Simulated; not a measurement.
**Settings compared: CaSnB2O6**

Input:

```yaml
crystal:
  lattice:
    - [2.436571, 4.220263, 0.0]
    - [-2.436571, 4.220263, 0.0]
    - [-2.436571, 1.406751, 5.376706]
  atoms:
    - { symbol: Ca, position: [0.0, 0.0, 0.0] }
    - { symbol: Sn, position: [0.5, 0.0, 0.5] }
    - { symbol: B, position: [0.2395, 0.521, 0.7185] }
    - { symbol: B, position: [0.7605, 0.479, 0.2815] }
    - { symbol: O, position: [0.508, 0.219, 0.7251] }
    - { symbol: O, position: [0.273, 0.7829, 0.7251] }
    - { symbol: O, position: [0.9441, 0.5479, 0.7251] }
    - { symbol: O, position: [0.492, 0.781, 0.2749] }
    - { symbol: O, position: [0.727, 0.2171, 0.2749] }
    - { symbol: O, position: [0.0559, 0.4521, 0.2749] }
  symmetry: { tolerance: 0.0003 }
kpoints:
  mp_grid: { grid: [5, 5, 5], shift: [0, 0, 0] }
magnetization:
  spin_polarized: false
scf:
  occupations: { method: gaussian, width: 0.0274 }
hamiltonian:
  pseudopotentials: { kind: paw }
  xc: r2scan
basis:
  ecutwfc: 500
output:
  forces: true
  stress: true
  eigenvalues: true
```

Launch command:

```bash
dft run input.yaml --threads 1 --pin off --max-ram 2560MiB --backend cpu --events-out ev --progress --plain --runs-dir out
```

Origin of the cell: a database entry, scaled a little.

Output of this run (shortened):

```
Warning: crystal.lattice misses the space group found at crystal.symmetry.tolerance 3.0e-4 in a digit that the deck types, which is why this is a warning: making the lattice exact moves one o […]
Pseudopotentials: kind: paw
Pseudopotential: Ca, paw, valence charge 10, recommended cutoff 500 eV (meta_gga), Ca.paw
Pseudopotential: Sn, paw, valence charge 14, recommended cutoff 500 eV (meta_gga), Sn.paw
Pseudopotential: B, paw, valence charge 3, recommended cutoff 500 eV (meta_gga), B.paw
Pseudopotential: O, paw, valence charge 6, recommended cutoff 500 eV (meta_gga), O.paw
Functional definition: r2SCAN
  exchange = r2scan_x(k0 = k0, k1 = k1, a1 = a1)
  correlation = r2scan_c
Crystal: 10 atoms, lattice volume = 110.577 Å³
Basis set: ecut = 500 eV, 2785 PW (Γ), exchange–correlation on 144×144×180 points (64 copies of the dense FFT grid, shifted against one another)
[… 16 lines left out …]
Initial density: superposition of atomic densities (neutral atoms: chi_scale 0, normalization atom), corrected by the library's trained network
Functional: x = r2scan, c = r2scan; τ floored in thin density (d = 2e-4 eV/Å³)
SCF iter   1: F=—  HF=-11595.363606 eV  Δρ=9.75e-3  dr2=8.92e-2  dr2_τ=8.54e-1  defer=12
SCF iter   2: F=—  HF=-11595.629615 eV  Δρ=5.54e-3  dr2=1.93e-2  dr2_τ=1.88e-3  defer=56
SCF iter   3: F=—  HF=-11595.627599 eV  Δρ=1.05e-3  dr2=8.04e-4  dr2_τ=1.59e-4  defer=33
SCF iter   4: F=—  HF=-11595.627629 eV  Δρ=1.93e-4  dr2=2.36e-5  dr2_τ=3.81e-6  defer=33
SCF iter   5: F=—  HF=-11595.627645 eV  Δρ=3.70e-5  dr2=1.43e-6  dr2_τ=1.94e-7  defer=33
SCF iter   6: F=—  HF=-11595.627646 eV  Δρ=1.04e-5  dr2=1.10e-7  dr2_τ=7.92e-9
SCF iter   7: F=-11595.627646 eV  HF=-11595.627646 eV  Δρ=2.19e-6  dr2=4.70e-9  dr2_τ=5.67e-10
SCF 1 converged in 7 iterations: F = -11595.627646 eV  dr2 = 4.70e-9
SCF converged after 7 iterations
Free energy (F): -11595.627646 eV
Harris-Foulkes:  -11595.627646 eV  (|F-HF|=4.05e-9)
Internal energy: -11595.627646 eV  (E = F + TS)
E sigma→0 (E₀):  -11595.627646 eV
Fermi energy:    8.172624 eV
--- Per-component energies (eV) ---
  E_band       = -341.029643
  E_kinetic    = 1631.947893
  E_local      = -3927.784743  (includes V_loc(G=0)·N_el)
  E_nonlocal   = 342.393807
  E_hartree    = 1619.817059
  E_xc         = -1011.507845
  E_vxc        = -1012.773533  (∫ρ·V_xc dr)
  E_paw        = -6160.710484  (= ΣΔE_a)
  E_vpaw       = -678.231267  (= ΣTr[D̂ρ^β])
  E_aug_tail   = 0.006058  (compensation charges beyond the density's cutoff)
  E_vtau       = 63.776860  (kinetic-family band-sum trace: ∫τ·v_τ [+ j·A + Jᵃ·Aᵃ] dr)
  E_ewald      = -4090.075517
  E_core_change = 0.286125  (= ΣΔE_core)
  E_smearing   = -0.000000  (= −TS)
  Σ components = -11595.627646   (vs F -11595.627646, Δ=0.00e0)
--- Forces (eV/Å), atoms counted from 1 ---
  atom   1  Ca    -0.000000     0.000000     0.000000
  atom   2  Sn     0.000000     0.000000     0.000000
[… 3 lines left out …]
  atom   6  O      0.019440    -0.267535     0.093190
  atom   7  O      0.221972     0.150603     0.093191
  atom   8  O      0.241412    -0.116932    -0.093191
  atom   9  O     -0.019440     0.267535    -0.093190
  atom  10  O     -0.221972    -0.150603    -0.093191
  max |Σ_I F_I| component: 5.55e-17 eV/Å
--- Stress (GPa, compression-positive) ---
       -1.019107       0.000003       0.000000
       -0.000003      -1.019107      -0.000000
       -0.000000      -0.000000       0.123465
  P = ⅓ Tr σ = -0.6382 GPa (-6.382 kbar)
```

The same input was run again with these changes:

1. `scf.mixing.preconditioner` default → local_kerker; `scf.initial_density.chi_scale` default → 0.3
2. `scf.mixing.preconditioner` default → kerker; `scf.mixing.algorithm` default → msr1; `scf.mixing.beta` default → 0.5
3. `scf.mixing.algorithm` default → msr1; `scf.mixing.beta` default → 0.2; `total_charge` default → 1; `basis.ecutwfc` 500 → "18.4 Ry"
4. `scf.occupations` { method: gaussian, width: 0.0274 } → default; `scf.max_iter` default → 75

```csv
run,end,SCF iterations,P (GPa),max force component (eV/Å),moment (μB),ΔE(σ→0) (meV/atom)
base,converged,7,-0.64,0.268,–,0
1,converged,12,-0.64,0.268,–,0.00
2,converged,9,-0.64,0.268,–,0.00
3,converged,10,–,0.109,–,–
4,input refused,0,–,–,–,–
```

Energies are compared only where functional, datasets, charge and starting cell are the same.

Not properties of the system: run 3 (too coarse or loose: `basis.ecutwfc` = "18.4 Ry").

Run 3: charged cell with a uniform background, whose pressure depends on convention; no moments, though an odd count or open d shells may carry them; the cutoff lies below the datasets' advice; the k mesh is coarse if the cell is a metal.

Time of the base run: 15 s of wall time on 1 CPU thread(s) of a shared host, from the program's own first density.
